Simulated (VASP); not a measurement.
**SiC (Moissanite 3C) in VASP: convergence with k mesh**

Crystal: SiC (Moissanite 3C).

```xyz
2
Lattice="0.0000 2.1790 2.1790 2.1790 0.0000 2.1790 2.1790 2.1790 0.0000" Properties=species:S:1:pos:R:3 pbc="T T T"
Si    0.0000    0.0000    0.0000
C     3.2685    3.2685    3.2685
```

```yaml
Program: VASP 6.6.1
Task: single point
Functional: LDA
Potentials_or_basis: VASP PAW LDA potentials, release 64 (Si_GW, C_GW)
Cutoff: 600 eV
k_mesh: 3 × 3 × 3
Occupations: gaussian, width 0.02 eV
Spin: no spin polarisation
```

These are the settings of the first run; the series varies k mesh, with any setting tied to it.

Hardware: 1 thread of Intel(R) Xeon(R) 6975P-C (Granite Rapids), on a shared host.

```
      k mesh  energy less the tightest run, at zero smearing (meV/atom)  pressure (GPa)  gap on the mesh (eV)  SCF cycles  CPU time (s)  peak memory (GiB)
   3 × 3 × 3                                                     254.26           -2.56                 2.411          17           1.6               0.13
   4 × 4 × 4                                                      63.89           -3.71                 1.255          17           2.3               0.14
   5 × 5 × 5                                                      17.99           -3.98                 1.753          17           2.6               0.14
   6 × 6 × 6                                                       5.52           -4.05                 1.303          17           3.6               0.14
   8 × 8 × 8                                                       0.62           -4.09                 1.309          19           6.3               0.14
   9 × 9 × 9                                                       0.22           -4.09                 1.453          17           6.5               0.15
12 × 12 × 12                                                       0.01           -4.09                 1.310          18            13               0.15
14 × 14 × 14                                                       0.00           -4.09                 1.311          18            18               0.16
```

Against the tightest run, the energy stays within 1 meV/atom from 8 × 8 × 8 on; the pressure stays within 0.1 GPa from 6 × 6 × 6 on; the gap on the mesh stays within 0.01 eV from 12 × 12 × 12 on. Meshes of other sizes hit other points, so gaps and Fermi surfaces needn't settle smoothly. The tightest run that finished is the yardstick and may itself not be fully converged.
